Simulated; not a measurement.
ZnIn₂O₄ (Fd-3m) under several functionals

Plane-wave DFT with scalar-relativistic PAW potentials. The same structure was relaxed (cell and atoms, symmetry kept) in separate runs at each level. Whether it is the stable form of this composition wasn't checked. No spin polarisation.

Problem. How do the levels PBE, PBEsol, r2SCAN compare?

Solution.
| level | cutoff (eV) | k mesh | V (Å³/atom) | a (Å) | gap (eV) | B0 (GPa) |
| --- | --- | --- | --- | --- | --- | --- |
| PBEsol | 420 | 6×6×6 | 12.683 | 8.922 | 1.27 | 150 |
| r2SCAN | 500 | 6×6×6 | 12.695 | 8.925 | 1.92 | 157 |
| PBE | 420 | 6×6×6 | 13.212 | 9.045 | 1.19 | 134 |

The usual order of volumes, PBEsol < PBE, holds here (12.683, 13.212 Å³/atom). As a rule PBEsol, built on the gradient expansion of slowly varying densities, lies between LDA and PBE; PBE's stronger gradient term for exchange weakens bonds. r2SCAN lies 3.9 % under PBE in volume. B0 goes from 149.8 to 134.0 GPa as the volume grows by 4.2 %; on one curve with B' = 4.7 the volume alone, B ∝ V^(−B'), would give 123.7 GPa, and the rest of the difference is the functional's own stiffness. Each gap belongs to its own cell, so it mixes the functional's effect with that of the volume; gaps are the least found on the k mesh or on a band path.

Run times: 24 of the runs behind this (inputs of 14 atoms) took 7.9 s to 1.7 min of wall time each (median 36 s), on 4 threads of various AMD EPYC and Intel Xeon processors. For example: PBEsol relaxation (7 runs), 7.9 to 10 s each; r2SCAN cell relaxation, 1.7 min. Each time covers all that its run computed. The hosts were shared with other jobs. The program was a development build.
